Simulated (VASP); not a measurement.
# TiH2 (I4/mmm) in VASP: further runs

The runs below take TiH2 through single point, with PBE.

Everything below comes from runs of VASP 6.6.1. Logs are shortened: lines on timing, memory, paths and dates and some standing lists are left out, and cuts for length are marked.

## Step 1: The crystal as given

Symmetry: I4/mmm, No. 139, tetragonal system. The conventional cell has a = 3.193 Å, b = 3.193 Å, c = 4.267 Å, α = 90.00°, β = 90.00°, γ = 90.00°. Around Ti (site symmetry 4/mmm) lie 8 H at 1.92 Å. Around H (site symmetry -4m2) lie 4 Ti at 1.92 Å and 2 H at 2.13 Å.

## Step 2: Single point, PBE

File INCAR:

```
SYSTEM = TiH2
  PREC = Accurate
  ENCUT = 350
  EDIFF = 1E-6
  ISMEAR = -1
  SIGMA = 0.15
  LREAL = .False.
  LASPH = .True.
  NELM = 100
  ALGO = Normal
  ISIF = 2
  LWAVE = .False.
  LCHARG = .False.
  GGA = PE
  NBANDS = 14
  ADDGRID = .False.
```

File KPOINTS:

```
Automatic mesh
0
Gamma
  4 4 4
  0 0 0
```

File POSCAR:

```
TiH2
1.0
   -1.5965000000      1.5965000000      2.1335000000
    1.5965000000     -1.5965000000      2.1335000000
    1.5965000000      1.5965000000     -2.1335000000
Ti H
1 2
Direct
    0.0000000000      0.0000000000      0.0000000000
    0.2500000000      0.7500000000      0.5000000000
    0.7500000000      0.2500000000      0.5000000000
```

Potentials or basis: VASP PAW PBE potentials, release 64 (Ti_sv, H).

Launch:

```sh
> cat potpaw_PBE.64/Ti_sv/POTCAR potpaw_PBE.64/H/POTCAR > POTCAR
> mpirun -np 1 vasp_std > vasp.out
```

OUTCAR:

```text
SYSTEM = TiH2
   PREC = Accurate
   ENCUT = 350
   EDIFF = 1E-6
   ISMEAR = -1
   LREAL = .False.
   LASPH = .True.
   NELM = 100
   ISIF = 2
   GGA = PE

 Found     13 irreducible k-points:

 Following reciprocal coordinates:
            Coordinates               Weight
  0.000000  0.000000  0.000000      1.000000
  0.250000  0.000000  0.000000      8.000000
  0.500000  0.000000  0.000000      4.000000
  0.250000  0.250000  0.000000      8.000000
  0.500000  0.250000  0.000000     16.000000
 -0.250000  0.250000  0.000000      4.000000
   k-points           NKPTS =     13   k-points in BZ     NKDIM =     13   number of bands    NBANDS=     14
   number of dos      NEDOS =    301   number of ions     NIONS =      3
   total plane-waves  NPLWV =   8000
   dimension x,y,z NGX =    20 NGY =   20 NGZ =   20
   dimension x,y,z NGXF=    40 NGYF=   40 NGZF=   40
   ions per type =               1   2
   NGX,Y,Z   is equivalent  to a cutoff of  10.70, 10.70, 10.70 a.u.
   NGXF,Y,Z  is equivalent  to a cutoff of  21.41, 21.41, 21.41 a.u.
 SYSTEM =  TiH2
   PREC   = accura    normal or accurate (medium, high low for compatibility)
   ISTART =      0    job   : 0-new  1-cont  2-samecut
   ICHARG =      2    charge: 1-file 2-atom 10-const
   ISPIN  =      1    spin polarized calculation?
   LNONCOLLINEAR =      F non collinear calculations
   LSORBIT =      F    spin-orbit coupling
   LASPH  =      T    aspherical Exc in radial PAW
   ENCUT  =  350.0 eV  25.72 Ry    5.07 a.u.   4.74  4.74  4.74*2*pi/ulx,y,z
   NELM   =    100;   NELMIN=  2; NELMDL= -5     # of ELM steps
   EDIFF  = 0.1E-05   stopping-criterion for ELM
   LREAL  =      F    real-space projection
   EDIFFG = 0.1E-04   stopping-criterion for IOM
   NSW    =      0    number of steps for IOM
   IBRION =     -1    ionic relax: 0-MD 1-quasi-New 2-CG
   NFREE  =      0    steps in history (QN), initial steepest desc. (CG)
   ISIF   =      2    stress and relaxation
   ISYM   =      2    0-nonsym 1-usesym 2-fastsym
   POTIM  = 0.5000    time-step for ionic-motion
   TEBEG  =    0.0;   TEEND  =   0.0 temperature during run
   PSTRESS=    0.0 pullay stress
   NELECT =      14.0000    total number of electrons
   NUPDOWN=      -1.0000    fix difference up-down
   EMIN   =  10.00;   EMAX   =-10.00  energy-range for DOS
   EFERMI =   0.00;   METHOD = LEGACY
   ISMEAR =    -1;   SIGMA  =   0.15  broadening in eV -4-tet -1-fermi 0-gaus
   EFERMI_NEDOS =   21; number of points for ismear=-14 and -15
   IALGO  =     38    algorithm
   IMIX   =      4    mixing-type and parameters
     AMIX     =   0.40;   BMIX     =  1.00
     AMIX_MAG =   1.60;   BMIX_MAG =  1.00
  volume/ion in A,a.u.               =       7.25        48.93
  Fermi-wavevector in a.u.,A,eV,Ry     =   1.413472  2.671076 27.183139  1.997904
  Thomas-Fermi vector in A             =   2.535114
   LORBIT       =      0    0 simple, 1 ext, 2 COOP (PROOUT), +10 PAW based schemes
   GGA     = PE    functional components
   LHFCALC =     F    Hartree Fock is set to
   AEXX    =    0.0000 exact exchange contribution
   IVDW    =     0    specifies the selected vdW correction
   LEPSILON=     F    determine dielectric tensor
   LRPA    =     F    only Hartree local field effects (RPA)
 non-spin polarized calculation
  energy-cutoff  :      350.00
  volume of cell :       21.75
 maximum number of plane-waves:       338
 NGX is ok and might be reduce to    20
   NGX =  9   NGY =  9   NGZ =  9

 number of electron      14.0000014 magnetization

 Free energy of the ion-electron system (eV)
  ---------------------------------------------------
  ext. energy  EPLUGINS =         0.00000000
  ---------------------------------------------------
  free energy    TOTEN  =       -16.09252141 eV

  energy without entropy =      -16.00207761  energy(sigma->0) =      -16.04729951

 E-fermi :   7.7789     XC(G=0): -11.5337

 val. band max:        7.6963325551   @ k =   0.0000   0.0000   0.0000
 cond. band min:       7.8232173284   @ k =   0.5000   0.0000   0.0000
 fundamental gap:      0.1268847732
 Fermi energy:         7.7789455068

 k-point     1 :       0.0000    0.0000    0.0000
  band No.  band energies     occupation
      1     -49.4794      2.00000
      2     -25.5775      2.00000
      3     -25.5775      2.00000
      4     -25.5703      2.00000
      5      -2.7497      2.00000
      6       7.4060      1.84637
      7       7.4060      1.84637
      8       7.6963      1.26862
      9       8.2453      0.08549
     10       9.0245      0.00050
     11       9.4201      0.00004
     12      21.8861      0.00000
     13      23.2974      0.00000
     14      23.2974      0.00000

 k-point     2 :       0.2500    0.0000    0.0000
  band No.  band energies     occupation
      1     -49.4510      2.00000
      2     -25.7730      2.00000
      3     -25.6087      2.00000
      4     -25.5906      2.00000
      5      -1.3674      2.00000
      6       4.0078      2.00000
      7       7.6460      1.41639
      8       7.9629      0.45363
      9       9.1574      0.00020
     10       9.2922      0.00008
     11      12.3150      0.00000
     12      17.0450      0.00000
     13      20.9051      0.00000
     14      23.0613      0.00000

 k-point     3 :       0.5000    0.0000    0.0000
  band No.  band energies     occupation
      1     -49.4226      2.00000
      2     -25.9649      2.00000
      3     -25.6401      2.00000
      4     -25.6083      2.00000
      5       0.4706      2.00000
      6       2.5564      2.00000
      7       7.3882      1.86232
      8       7.8232      0.85349
      9       9.9308      0.00000
     10      10.1166      0.00000
     11      12.5148      0.00000
     12      14.5670      0.00000
     13      20.8139      0.00000
     14      20.9598      0.00000

 k-point     4 :       0.2500    0.2500    0.0000
  band No.  band energies     occupation
      1     -49.4226      2.00000
      2     -25.8614      2.00000
      3     -25.7362      2.00000
      4     -25.6166      2.00000
      5       0.4941      2.00000
      6       2.5885      2.00000
      7       6.8529      1.99584
      8       8.5925      0.00878
      9       8.8809      0.00129
     10      10.5931      0.00000
     11      13.0182      0.00000
     12      15.4757      0.00000
     13      17.5438      0.00000
     14      21.2332      0.00000

 k-point     5 :       0.5000    0.2500    0.0000
  band No.  band energies     occupation
      1     -49.4152      2.00000
      2     -25.8990      2.00000
      3     -25.7278      2.00000
      4     -25.6539      2.00000
      5       1.1341      2.00000
      6       2.3751      2.00000
      7       6.1943      1.99995
      8       8.6755      0.00506
      9      10.0239      0.00000
     10      10.2674      0.00000
     11      12.7255      0.00000
     12      15.5039      0.00000
     13      16.9566      0.00000
     14      18.3500      0.00000

 k-point     6 :      -0.2500    0.2500    0.0000
  band No.  band energies     occupation
      1     -49.4438      2.00000
      2     -25.7738      2.00000
      3     -25.6396      2.00000
      4     -25.6271      2.00000
      5      -0.9163      2.00000
      6       3.5264      2.00000
      7       7.4584      1.78889
      8       8.4764      0.01894
      9       8.5276      0.01351
     10       9.6979      0.00001
     11      13.1430      0.00000
     12      17.4059      0.00000
     13      19.0524      0.00000
     14      19.6199      0.00000

 [... further k-points ...]

------------------------ aborting loop because EDIFF is reached ----------------------------------------

  FORCE on cell =-STRESS in cart. coord.  units (eV):
  Direction    XX          YY          ZZ          XY          YZ          ZX
  --------------------------------------------------------------------------------------
  -------------------------------------------------------------------------------------
  Total       -0.3350969     -0.3350969     -0.3205923      0.0000000     -0.0000000      0.0000000
  in kB      -24.6825785    -24.6825785    -23.6141979      0.0000000     -0.0000000      0.0000000
  external PRESSURE =     -24.3264516 kB  Pullay stress =       0.0000000 kB

 VOLUME and BASIS-vectors are now :
 -----------------------------------------------------------------------------
  energy-cutoff  :      350.00
  volume of cell :       21.75
      direct lattice vectors                 reciprocal lattice vectors
    -1.596500000  1.596500000  2.133500000     0.000000000  0.313185092  0.234356691
     1.596500000 -1.596500000  2.133500000     0.313185092  0.000000000  0.234356691
     1.596500000  1.596500000 -2.133500000     0.313185092  0.313185092  0.000000000

 POSITION                                       TOTAL-FORCE (eV/Angst)
 -----------------------------------------------------------------------------------
      0.00000      0.00000      0.00000         0.000000     -0.000000     -0.000000
      1.59650     -0.00000      1.06675        -0.000000      0.000000      0.000000
     -0.00000      1.59650      1.06675         0.000000     -0.000000     -0.000000
 -----------------------------------------------------------------------------------
    total drift:                               -0.000000     -0.000000      0.000000

  FREE ENERGIE OF THE ION-ELECTRON SYSTEM (eV)
  ---------------------------------------------------
  free  energy   TOTEN  =       -16.0925214115 eV

  energy  without entropy=      -16.0020776145  energy(sigma->0) =      -16.04729951
```

It took 3.3 s on 1 thread of AMD EPYC 7R13 (Zen 3), shared host; peak memory 0.09 GiB.

These settings aren't checked as converged: the numbers below hold their error.

Results:

```yaml
Free_energy: -16.0925 eV
Pressure: -2.4 GPa
Band_gap_on_the_k_mesh: none (metal or under the smearing width)
```

Caveat: the k mesh is coarse (spacing up to 0.70 Å⁻¹), so the values aren't converged.

## Step 3: Single point, PBE

INCAR, as its differences from that of step 2:

```diff
@@ -2,3 +2,3 @@
   PREC = Accurate
-  ENCUT = 350
+  ENCUT = 250
   EDIFF = 1E-6
```

File KPOINTS:

```
Automatic mesh
0
Gamma
  5 5 5
  0 0 0
```

POSCAR is that of step 2.

Potentials or basis: VASP PAW PBE potentials, release 64 (Ti_sv, H).

Launch:

```sh
> cat potpaw_PBE.64/Ti_sv/POTCAR potpaw_PBE.64/H/POTCAR > POTCAR
> mpirun -np 1 vasp_std > vasp.out
```

Run time: 2.6 s. Hardware: 1 thread of AMD EPYC 7R13 (Zen 3), shared host; peak memory 0.08 GiB.

The run converged, but a check on its numbers failed (symmetry, net force, bounds or a known fault of this set-up), so they aren't taken as properties of the crystal.

Caveat: the k mesh is coarse (spacing up to 0.56 Å⁻¹), so the values aren't converged; the cutoff lies under the usual one of these potentials, so the numbers hold a large basis-set error.

## Step 4: Single point, PBE

INCAR, as its differences from that of step 3:

```diff
@@ -2,3 +2,3 @@
   PREC = Accurate
-  ENCUT = 250
+  ENCUT = 400
   EDIFF = 1E-6
```

File KPOINTS:

```
Automatic mesh
0
Gamma
  4 4 4
  0 0 0
```

POSCAR is that of step 3.

Launch:

```sh
> cat potpaw_PBE.64/Ti_sv/POTCAR potpaw_PBE.64/H/POTCAR > POTCAR
> mpirun -np 1 vasp_std > vasp.out
```

Wall time 3.4 s (1 thread of AMD EPYC 7R13 (Zen 3), shared host); peak memory 0.09 GiB.

The run converged, but some of its settings lie outside the range that counts as converged, so its numbers aren't taken as properties of the crystal.

What came out:

| Item | Value |
| --- | --- |
| Free energy | -16.1061 eV |
| Pressure | -1.8 GPa |
| Band gap on the k mesh | none (metal or under the smearing width) |

Caveat: the k mesh is coarse (spacing up to 0.70 Å⁻¹), so the values aren't converged.

## Step 5: Single point, PBE

INCAR, as its differences from that of step 4:

```diff
@@ -2,3 +2,3 @@
   PREC = Accurate
-  ENCUT = 400
+  ENCUT = 300
   EDIFF = 1E-6
```

File KPOINTS:

```
Automatic mesh
0
Gamma
  5 5 5
  0 0 0
```

POSCAR is that of step 4.

Launch:

```sh
> cat potpaw_PBE.64/Ti_sv/POTCAR potpaw_PBE.64/H/POTCAR > POTCAR
> mpirun -np 1 vasp_std > vasp.out
```

Wall time 3.4 s (1 thread of AMD EPYC 7R13 (Zen 3), shared host); peak memory 0.08 GiB.

The run converged, but some of its settings lie outside the range that counts as converged, so its numbers aren't taken as properties of the crystal.

What came out:

```yaml
Free_energy: -16.0882 eV
Band_gap_on_the_k_mesh: none (metal or under the smearing width)
```

Caveat: the k mesh is coarse (spacing up to 0.56 Å⁻¹), so the values aren't converged; the cutoff is under 1.25 times the usual one of these potentials, so pressure, stress and relaxed cells hold a basis-set (Pulay) error.

## Step 6: The reference run

An earlier run on the cell as given: functional PBE; potentials or basis VASP PAW PBE potentials, release 64 (Ti_sv, H); cutoff 520 eV; k mesh 12 × 12 × 12; occupations fermi-dirac, width 0.05 eV; no spin polarisation.

- Pressure: -1.0 GPa
- Band gap on the k mesh: none (metal or under the smearing width)
